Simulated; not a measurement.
# CuCl2 (P4/mmm): a series of runs, part 2 of 2

The steps go on from the part before.

### Step 4. Relaxation of cell and atoms, r2SCAN+U

Contents of input.yaml:

```yaml
crystal:
  lattice:
    - [4.520648, 0.0, 0.0]
    - [0.0, 4.520648, 0.0]
    - [0.0, 0.0, 4.317712]
  atoms:
    - { symbol: Cu, position: [0.0, 0.0, 0.0] }
    - { symbol: Cl, position: [0.0, 0.5, 0.0] }
    - { symbol: Cl, position: [0.5, 0.0, 0.0] }
hamiltonian:
  xc: r2scan
  pseudopotentials: { kind: paw }
  hubbard: { sites: [{ species: Cu, l: d, u_eff: 4.0 }] }
kpoints:
  mp_grid: { grid: [6, 6, 6] }
scf:
  occupations: { method: fermi_dirac, width: 0.05 }
output:
  forces: true
  stress: true
  eigenvalues: true
relax:
  f_tol: 0.01
  max_steps: 40
  cell: { stress_tol: 0.05 }
```

Command:

```console
> dft run input.yaml --threads 2 --pin off --max-ram 5632MiB --backend cpu --events-out ev --progress --plain --runs-dir out
```

Run time: 62 s. Hardware: 2 threads of Arm Neoverse V1, shared host; peak memory 0.64 GiB.

Results (log left out):

```yaml
Free_energy: -8798.8988 eV
Relaxed_volume: 26.84 Å³/atom
Relaxed_cell: a = 4.506 Å, b = 4.506 Å, c = 3.966 Å, α = 90.00°, β = 90.00°, γ = 90.00°
Space_group_after_relaxing_to_0.05_Å: P4/mmm (No. 123)
Energy_gained_by_relaxing: 2.9 meV/atom
Ionic_steps: 8
Pressure_after_relaxing: 0.0 GPa
Band_gap_on_the_k_mesh: none (metal or under the smearing width)
```

Step by step:
```
step  energy change (eV)  largest force (eV/Å)  volume (Å³)
   1              0.0000                0.0000        88.24
   2             -0.0017                0.0000        87.36
   3             -0.0068                0.0000        82.80
   4             -0.0086                0.0000        82.07
   5             -0.0094                0.0000        81.21
   6             -0.0097                0.0000        80.18
   7             -0.0097                0.0000        80.53
   8             -0.0088                0.0000        80.53
```

Final structure:
```
Cu Cl
1.0
     4.50641    0.00000    0.00000
     0.00000    4.50641    0.00000
     0.00000    0.00000    3.96560
Cu Cl
1 2
Direct
  0.00000 0.00000 0.00000
  0.00000 0.50000 0.00000
  0.50000 0.00000 0.00000
```

Levels at points of the mesh, in eV from the Fermi level:
```csv
k point,band 13,band 14,band 15,band 16,band 17,band 18,band 19,band 20,band 21
"(0.00, 0.00, 0.00)",-2.25,-1.82,-0.72,-0.72,-0.71,3.35,7.04,10.21,10.97
"(0.00, 0.00, -0.50)",-2.70,-2.24,-1.33,-0.65,-0.65,4.60,7.49,9.84,9.84
"(0.00, -0.50, 0.00)",-1.73,-1.29,-0.99,-0.86,-0.56,6.57,8.44,9.84,10.09
"(0.00, -0.50, -0.50)",-2.20,-1.59,-1.11,-0.79,-0.77,6.00,8.40,9.26,10.99
"(-0.50, -0.50, 0.00)",-1.67,-0.54,-0.54,0.20,1.87,8.14,8.41,8.72,8.72
"(-0.50, -0.50, -0.50)",-1.59,-1.07,-1.07,0.25,1.89,4.46,7.98,9.81,9.81
```

Eigenvalues of the final occupation matrices:
```
  site  spin  trace               eigenvalues
site 1     1   4.82  0.84 0.99 1.00 1.00 1.00
```

Caveat: the plane-wave basis is chosen anew once the cell has moved, so the energies of steps on either side of that aren't comparable; an odd number of electrons without spin polarisation forces a metal; a magnetic or distorted state may lie lower; the run has no spin polarisation; U without spin polarisation on a metal has little footing; the PAW data sets come from PBE, with cores solved anew for the run's functional, which leaves a small shift of forces and pressure.

### Step 5. Relaxation of cell and atoms, r2SCAN+U

input.yaml: that of step 4 with these lines changed.

```diff
@@ -12,3 +12,3 @@
   pseudopotentials: { kind: paw }
-  hubbard: { sites: [{ species: Cu, l: d, u_eff: 4.0 }] }
+  hubbard: { sites: [{ species: Cu, l: d, u_eff: 5.0 }] }
 kpoints:
```

Command:

```console
> dft run input.yaml --threads 2 --pin off --max-ram 5632MiB --backend cpu --events-out ev --progress --plain --runs-dir out
```

Run time: 65 s. Hardware: 2 threads of Arm Neoverse V1, shared host; peak memory 0.63 GiB.

It converged, with:

```yaml
Free_energy: -8798.7470 eV
Relaxed_volume: 26.82 Å³/atom
Relaxed_cell: a = 4.512 Å, b = 4.512 Å, c = 3.952 Å, α = 90.00°, β = 90.00°, γ = 90.00°
Space_group_after_relaxing_to_0.05_Å: P4/mmm (No. 123)
Energy_gained_by_relaxing: 3.0 meV/atom
Ionic_steps: 8
Pressure_after_relaxing: 0.0 GPa
Band_gap_on_the_k_mesh: none (metal or under the smearing width)
```

Step by step:
```csv
step,energy change (eV),largest force (eV/Å),volume (Å³)
1,0.0000,0.0000,88.24
2,-0.0014,0.0000,87.45
3,-0.0079,0.0000,82.71
4,-0.0089,0.0000,78.33
5,-0.0098,0.0000,79.94
6,-0.0099,0.0000,80.29
7,-0.0098,0.0000,80.46
8,-0.0089,0.0000,80.46
```

Final structure:
```yaml
crystal:
  lattice:
    - [4.51213, 0.00000, 0.00000]
    - [0.00000, 4.51213, 0.00000]
    - [0.00000, 0.00000, 3.95183]
  atoms:
    - { symbol: Cu, position: [0.00000, 0.00000, 0.00000] }
    - { symbol: Cl, position: [0.00000, 0.50000, 0.00000] }
    - { symbol: Cl, position: [0.50000, 0.00000, 0.00000] }
```

Levels at points of the mesh, in eV from the Fermi level:
```
              k point  band 13  band 14  band 15  band 16  band 17  band 18  band 19  band 20  band 21
   (0.00, 0.00, 0.00)    -2.37    -1.75    -0.68    -0.68    -0.66     3.43     7.11    10.27    11.04
  (0.00, 0.00, -0.50)    -2.88    -2.37    -1.29    -0.62    -0.62     4.72     7.56     9.90     9.90
  (0.00, -0.50, 0.00)    -1.70    -1.23    -1.04    -0.86    -0.55     6.64     8.51     9.97    10.18
 (0.00, -0.50, -0.50)    -2.15    -1.56    -1.13    -0.81    -0.79     6.07     8.49     9.31    11.07
 (-0.50, -0.50, 0.00)    -1.73    -0.53    -0.53     0.22     1.85     8.28     8.49     8.78     8.78
(-0.50, -0.50, -0.50)    -1.64    -1.09    -1.09     0.27     1.88     4.54     8.03     9.89     9.89
```

Eigenvalues of the final occupation matrices:
```
  site  spin  trace               eigenvalues
site 1     1   4.83  0.85 0.99 1.00 1.00 1.00
```

Caveat: the plane-wave basis is chosen anew once the cell has moved, so the energies of steps on either side of that aren't comparable; an odd number of electrons without spin polarisation forces a metal; a magnetic or distorted state may lie lower; the run has no spin polarisation; U without spin polarisation on a metal has little footing; the PAW data sets come from PBE, with cores solved anew for the run's functional, which leaves a small shift of forces and pressure.

### Step 6. Relaxation of cell and atoms, r2SCAN+U

input.yaml: that of step 5 with these lines changed.

```diff
@@ -12,3 +12,3 @@
   pseudopotentials: { kind: paw }
-  hubbard: { sites: [{ species: Cu, l: d, u_eff: 5.0 }] }
+  hubbard: { sites: [{ species: Cu, l: d, u_eff: 6.0 }] }
 kpoints:
```

Potentials or basis: built-in PAW.

Command:

```console
> dft run input.yaml --threads 2 --pin off --max-ram 5632MiB --backend cpu --events-out ev --progress --plain --runs-dir out
```

Run time: 57 s. Hardware: 2 threads of Arm Neoverse V1, shared host; peak memory 0.64 GiB.

Results (log left out):

| Item | Value |
| --- | --- |
| Free energy | -8798.6053 eV |
| Relaxed volume | 26.81 Å³/atom |
| Relaxed cell | a = 4.519 Å, b = 4.519 Å, c = 3.938 Å, α = 90.00°, β = 90.00°, γ = 90.00° |
| Space group after relaxing (to 0.05 Å) | P4/mmm (No. 123) |
| Energy gained by relaxing | 3.1 meV/atom |
| Ionic steps | 7 |
| Pressure after relaxing | 0.0 GPa |
| Band gap on the k mesh | none (metal or under the smearing width) |

The path:
```csv
step,energy change (eV),largest force (eV/Å),volume (Å³)
1,0.0000,0.0000,88.24
2,-0.0013,0.0000,87.55
3,-0.0082,0.0000,83.19
4,-0.0098,0.0000,78.86
5,-0.0103,0.0000,80.03
6,-0.0103,0.0000,80.43
7,-0.0093,0.0000,80.43
```

Final structure:
```
CELL_PARAMETERS angstrom
4.51918 0.00000 0.00000
0.00000 4.51918 0.00000
0.00000 0.00000 3.93800
ATOMIC_POSITIONS crystal
Cu 0.00000 0.00000 0.00000
Cl 0.00000 0.50000 0.00000
Cl 0.50000 0.00000 0.00000
```

Levels at points of the mesh, in eV from the Fermi level:
```
              k point  band 13  band 14  band 15  band 16  band 17  band 18  band 19  band 20  band 21
   (0.00, 0.00, 0.00)    -2.51    -1.68    -0.65    -0.65    -0.60     3.52     7.18    10.32    11.11
  (0.00, 0.00, -0.50)    -2.83    -2.51    -1.26    -0.58    -0.58     4.83     7.64     9.96     9.96
  (0.00, -0.50, 0.00)    -1.66    -1.16    -1.09    -0.86    -0.53     6.70     8.57    10.11    10.26
 (0.00, -0.50, -0.50)    -2.10    -1.52    -1.15    -0.85    -0.78     6.15     8.57     9.37    11.15
 (-0.50, -0.50, 0.00)    -1.77    -0.51    -0.51     0.24     1.84     8.43     8.56     8.84     8.84
(-0.50, -0.50, -0.50)    -1.67    -1.10    -1.10     0.29     1.87     4.63     8.08     9.97     9.97
```

Eigenvalues of the final occupation matrices:
| site | spin | trace | eigenvalues |
| --- | --- | --- | --- |
| site 1 | 1 | 4.84 | 0.86 0.99 1.00 1.00 1.00 |

Caveat: the plane-wave basis is chosen anew once the cell has moved, so the energies of steps on either side of that aren't comparable; an odd number of electrons without spin polarisation forces a metal; a magnetic or distorted state may lie lower; the run has no spin polarisation; U without spin polarisation on a metal has little footing; the PAW data sets come from PBE, with cores solved anew for the run's functional, which leaves a small shift of forces and pressure.

### Step 7. Relaxation of cell and atoms, r2SCAN+U

input.yaml: that of step 6 with these lines changed.

```diff
@@ -12,3 +12,3 @@
   pseudopotentials: { kind: paw }
-  hubbard: { sites: [{ species: Cu, l: d, u_eff: 6.0 }] }
+  hubbard: { sites: [{ species: Cu, l: d, u_eff: 8.0 }] }
 kpoints:
@@ -21,2 +21,6 @@
   eigenvalues: true
+  write_density: true
+  write_potential: true
+  elf: true
+  volumetric_format: npy
 relax:
```

Potentials or basis: built-in PAW.

Command:

```console
> dft run input.yaml --threads 2 --pin off --max-ram 5632MiB --backend cpu --events-out ev --progress --plain --runs-dir out
```

The program printed:

```text
Warning: RAYON_NUM_THREADS=2 ignored (pool sized by the plan → 2); use --threads N
Cu: projections on atomic orbitals take those of the free atom [Ne] 3s2 3p6 3d10 4s1, of charge +0.00 (hamiltonian.pseudopotentials.projection_atoms); the dataset's partial waves leave at most 2.0e-6 of an orbital's norm unspanned inside its sphere
Cl: projections on atomic orbitals take those of the free atom [Ne] 3s2 3p5, of charge +0.00 (hamiltonian.pseudopotentials.projection_atoms); the dataset's partial waves leave at most 2.1e-7 of an orbital's norm unspanned inside its sphere
Engine: dft, aarch64-unknown-linux-gnu
Pseudopotentials: kind: paw
Pseudopotential: Cu, paw, valence charge 19, recommended cutoff 500 eV (meta_gga), Cu.paw
Pseudopotential: Cl, paw, valence charge 7, recommended cutoff 500 eV (meta_gga), Cl.paw
Functional definition: r2SCAN
[... 164 lines left out ...]
  k-point 1: bands = ["-112.5518", "-68.5080", "-68.5080", "-68.2540", "-14.0063", "-13.0049", "-3.3279", "-3.0140", "-3.0140", "-2.7889", "-2.4905", "-2.4905", "-1.7920", "-0.7805", "0.3901", "0.5018", "0.5018", "5.0383", "8.7963", "11.3276", "12.4073"]
  k-point 2: bands = ["-112.5518", "-68.5080", "-68.5080", "-68.2541", "-13.9626", "-12.9671", "-3.3230", "-3.0523", "-3.0523", "-2.6760", "-2.4259", "-2.4259", "-1.7946", "-1.3519", "0.0536", "0.5376", "0.5376", "5.6769", "9.2465", "10.7838", "11.5727"]
  k-point 39: bands = ["-112.5518", "-68.5081", "-68.5081", "-68.2541", "-13.1825", "-13.1825", "-4.9441", "-4.1482", "-4.0289", "-3.4405", "-3.4405", "-1.8223", "-0.6513", "-0.0354", "-0.0354", "1.3991", "2.8758", "5.8753", "9.2487", "11.1841", "11.1841"]
Occupation matrices written to <dir>
--- Relaxed structure (6 steps of the walk, 6 accepted, 1 SCFs on fresh bases) ---
  F+E_penalty+E_count = -8798.35322611 eV   max|allowed force component| = 4.654e-29 eV/Å   (the final SCF, on the basis selected at the relaxed cell)
  cell:  # Å, volume = 80.6289 Å³
    - [4.535387441822957, 7.089204486642346e-34, 0.0]
    - [-7.333659813767944e-35, 4.535387441822957, 0.0]
    - [0.0, 0.0, 3.919784451841228]
  atoms:
    - { symbol: Cu, position: [-6.735457893121644e-35, 3.564765044999716e-36, 0.0] }
    - { symbol: Cl, position: [1.2392190277336985e-34, 0.49999999999999994, 0.0] }
    - { symbol: Cl, position: [0.49999999999999994, -1.7737365967023095e-35, 0.0] }
```

rho_z.tsv:

```text
# z_ang	rho[e/angstrom^3]
# format = dft-planar-average/11
# lattice	4.535387442	0.000000000	0.000000000
# lattice	-0.000000000	4.535387442	0.000000000
# lattice	0.000000000	0.000000000	3.919784452
# sites	3
# site	29	-0.000000000	0.000000000	0.000000000
# site	17	0.000000000	2.267693721	0.000000000
# site	17	2.267693721	0.000000000	0.000000000
0.000000	1.723620e0
0.130659	1.558951e0
0.261319	1.192567e0
0.391978	8.343139e-1
0.522638	5.687851e-1
0.653297	3.831249e-1
[... 22 lines left out ...]
3.658465	1.192567e0
3.789125	1.558951e0
```

Wall time 58 s (2 threads of Arm Neoverse V1, shared host); peak memory 0.64 GiB.

Results:

```
Free energy                            : -8798.3532 eV
Relaxed volume                         : 26.88 Å³/atom
Relaxed cell                           : a = 4.535 Å, b = 4.535 Å, c = 3.920 Å, α = 90.00°, β = 90.00°, γ = 90.00°
Space group after relaxing (to 0.05 Å) : P4/mmm (No. 123)
Energy gained by relaxing              : 3.8 meV/atom
Ionic steps                            : 7
Pressure after relaxing                : 0.0 GPa
Band gap on the k mesh                 : none (metal or under the smearing width)
```

Step by step:
```
step  energy change (eV)  largest force (eV/Å)  volume (Å³)
   1              0.0000                0.0000        88.24
   2             -0.0021                0.0000        87.79
   3             -0.0088                0.0000        84.22
   4             -0.0114                0.0000        82.30
   5             -0.0121                0.0000        81.26
   6             -0.0122                0.0000        80.63
   7             -0.0114                0.0000        80.63
```

Final structure:
```
Cu Cl
1.0
     4.53539    0.00000    0.00000
     0.00000    4.53539    0.00000
     0.00000    0.00000    3.91978
Cu Cl
1 2
Direct
  0.00000 0.00000 0.00000
  0.00000 0.50000 0.00000
  0.50000 0.00000 0.00000
```

Eigenvalues of the final occupation matrices:
```
  site  spin  trace               eigenvalues
site 1     1   4.87  0.89 0.99 1.00 1.00 1.00
```

Caveat: the plane-wave basis is chosen anew once the cell has moved, so the energies of steps on either side of that aren't comparable; an odd number of electrons without spin polarisation forces a metal; a magnetic or distorted state may lie lower; the run has no spin polarisation; U without spin polarisation on a metal has little footing; the PAW data sets come from PBE, with cores solved anew for the run's functional, which leaves a small shift of forces and pressure.

### Step 8. Overview

```tsv
U	gap on the mesh (eV)	pressure (GPa)	relaxed volume (Å³/atom)
Cu d U = 2 eV	none	0.0	26.90
Cu d U = 3 eV	none	0.0	26.86
Cu d U = 4 eV	none	0.0	26.84
Cu d U = 5 eV	none	0.0	26.82
Cu d U = 6 eV	none	0.0	26.81
Cu d U = 8 eV	none	0.0	26.88
```

Alike in all rows: task relaxation of cell and atoms; level r2SCAN+U; potentials or basis built-in PAW; no spin polarisation; cell relaxed; k mesh 6 × 6 × 6; cutoff (eV) 500; smearing fermi-dirac 0.05 eV.

Caveats: the plane-wave basis is chosen anew once the cell has moved, so the energies of steps on either side of that aren't comparable; an odd number of electrons without spin polarisation forces a metal; a magnetic or distorted state may lie lower; the run has no spin polarisation; U without spin polarisation on a metal has little footing; the PAW data sets come from PBE, with cores solved anew for the run's functional, which leaves a small shift of forces and pressure.

Total energies depend on the potentials used, so only differences within one code and one set of settings carry meaning.
